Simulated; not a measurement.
Reading a calculation: LuF₃

Computed with an electronic-structure code (plane waves, PAW, 420 eV cutoff): HSE06, scalar-relativistic, no spin polarisation, 6×6×4 k-mesh, Gaussian smearing of 0.05 eV. The datasets are the program's generated set soft_2.

The chain of runs began from a structure of the Materials Project database, expanded in volume; all values here are this work's own. Such entries can be computed or ordered models and not known phases.

The relaxed structure (symmetry read at 0.01 Å). Symmetry: P-3m1, No. 164, trigonal system. The conventional cell has a = 3.897 Å, b = 3.897 Å, c = 4.284 Å, α = 90.00°, β = 90.00°, γ = 120.00°. F (site symmetry 3m) has 3 Lu at 2.29 Å and 3 F at 2.42 Å as nearest neighbours. F (site symmetry -3m) has 2 Lu at 2.14 Å as nearest neighbours. Lu (site symmetry -3m) has 8 F at 2.14 to 2.29 Å as nearest neighbours. (Shells end 15 % past the nearest neighbour.)

**Question.** Should it be a metal or an insulator?

**Answer.** Formal charges F⁻, Lu³⁺ balance and leave closed shells on every ion, so a band insulator is expected, and the gap is 9.34 eV.

**Question.** What kind of gap is it?

**Answer.** It is indirect: 9.34 eV, against 9.54 eV for the smallest direct gap. Within 0.6 eV of the edges the projected states are 91 % F 2p at the top of the valence band and 78 % Lu 6s at the bottom of the conduction band. The lowest excitation takes an electron from F back to Lu, as in ionic insulators.

**Question.** What fixes the bond lengths?

**Answer.** Shannon's ionic radii give a check on the bond lengths: Lu³⁺ with 8 neighbours 0.98 Å + F⁻ 1.33 Å (six-fold value) = 2.31 Å against a computed mean of 2.26 Å. Sums and bonds agree within 3 %, so ion sizes set the bond lengths.

**Question.** How stiff is it, in energy terms?

**Answer.** B0·V0 = 89.1 GPa × 14.07 Å³ = 7.82 eV/atom sets the scale: near the minimum ΔE ≈ ½ B0 V0 x², with x = V/V0 − 1, and a pressure of 0.9 GPa squeezes the volume by about 1 %. At the ends of the curve: x = −3.9 % predicts 5.9 meV/atom and the run gives 6.3; x = +4.1 % predicts 6.7 meV/atom and the run gives 6.3. The lopsidedness is anharmonic: atoms resist being pushed together more than being pulled apart.

All results together:

```
Volume                                       : 14.09 Å³/atom
Band gap                                     : 9.34 eV
Smallest direct gap                          : 9.54 eV
f electrons (orthogonalised atomic orbitals) : Lu 14.00
Bulk modulus (Birch–Murnaghan)               : 89 GPa
Pressure derivative B0′                      : 4.0
```

No spin–orbit coupling, a notable omission for heavy elements. Pressures of hybrids are less tightly converged.

Wall-clock times with 4 atoms in the input, where recorded: HSE06 fixed-volume relaxation (4 runs), 79 to 95 s each; HSE06 single point, 3.5 min. They ran on 4 threads of Arm Neoverse V1. Launch command: `dft run input.yaml --threads 4 --pin off --max-ram 8192MiB --backend cpu --events-out ev --progress --plain --runs-dir out`. The times give a sense of scale, and aren't a controlled comparison. The hosts were shared, and the program was a development build.
